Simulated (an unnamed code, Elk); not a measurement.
## Do two all-electron codes agree on TiSi₂?

```yaml
crystal:
  lattice:
    - [0.00000, 4.11800, 4.26150]
    - [2.38650, 0.00000, 4.26150]
    - [2.38650, 4.11800, 0.00000]
  atoms:
    - { symbol: Ti, position: [0.75000, 0.75000, 0.75000] }
    - { symbol: Ti, position: [0.50000, 0.50000, 0.50000] }
    - { symbol: Si, position: [0.08300, 0.41700, 0.08300] }
    - { symbol: Si, position: [0.41700, 0.08300, 0.41700] }
    - { symbol: Si, position: [0.16700, 0.83300, 0.16700] }
    - { symbol: Si, position: [0.83300, 0.16700, 0.83300] }
```

Atoms are numbered in the order listed.

The cell is COD entry 1010453, as deposited and not checked against the literature; nothing was relaxed. It is an old determination, and later ones may differ.

Levels of theory: DFT, PBE, all-electron LAPW, scalar-relativistic (unnamed code); DFT, PBE, all-electron APW+lo, Dirac cores, scalar-relativistic bands (Elk 11.2.3 with local patches).

For LAPW: a Γ-centred 8×8×8 k mesh, Fermi–Dirac smearing of 0.08 eV, basis error target 0.5 meV/atom, no spin polarisation. Elk uses a Γ-centred 7×7×7 k mesh, Fermi–Dirac smearing of 0.0272 eV, R·Kmax = 7.5 on the mean sphere radius, lmax = 10; local orbitals for empty d or f shells were added to the species files.

Levels are in eV from the Fermi level of each run, named by the unnamed code's filling and matched by band index.

```json
{"quantity": "third level below zero at U0 (1.000, 0.588, 0.588)", "unnamed code": "-2.071", "Elk": "-2.063", "difference": "+0.008"}
{"quantity": "highest filled level at U0 (1.000, 0.588, 0.588)", "unnamed code": "-0.449", "Elk": "-0.435", "difference": "+0.014"}
{"quantity": "lowest empty level at U0 (1.000, 0.588, 0.588)", "unnamed code": "0.009", "Elk": "0.019", "difference": "+0.010"}
{"quantity": "third empty level at U0 (1.000, 0.588, 0.588)", "unnamed code": "0.817", "Elk": "0.825", "difference": "+0.008"}
{"quantity": "third level below zero at Σ0 (0.000, 0.412, 0.412)", "unnamed code": "-2.071", "Elk": "-2.063", "difference": "+0.008"}
{"quantity": "highest filled level at Σ0 (0.000, 0.412, 0.412)", "unnamed code": "-0.449", "Elk": "-0.435", "difference": "+0.014"}
{"quantity": "lowest empty level at Σ0 (0.000, 0.412, 0.412)", "unnamed code": "0.009", "Elk": "0.019", "difference": "+0.010"}
{"quantity": "third empty level at Σ0 (0.000, 0.412, 0.412)", "unnamed code": "0.817", "Elk": "0.825", "difference": "+0.008"}
{"quantity": "third level below zero at T (1.000, 0.500, 0.500)", "unnamed code": "-1.270", "Elk": "-1.259", "difference": "+0.011"}
{"quantity": "highest filled level at T (1.000, 0.500, 0.500)", "unnamed code": "-0.660", "Elk": "-0.652", "difference": "+0.008"}
{"quantity": "lowest empty level at T (1.000, 0.500, 0.500)", "unnamed code": "0.924", "Elk": "0.934", "difference": "+0.010"}
{"quantity": "third empty level at T (1.000, 0.500, 0.500)", "unnamed code": "2.283", "Elk": "2.296", "difference": "+0.013"}
```

Question: How closely do the listed levels (all under 8 eV) agree, and where least?

Answer: On average within 10 meV; the largest difference is 14 meV, for the highest filled level at U0 (1.000, 0.588, 0.588). Mesh, smearing or basis can differ between the runs, so the differences give a measure of numerical error and don't rank the programs.

Wall time of the runs with 6 atoms in the input: unnamed code, 32 s on 2 threads of Intel Xeon 6975P-C (Granite Rapids). The hosts were shared, and the unnamed code was a development build.
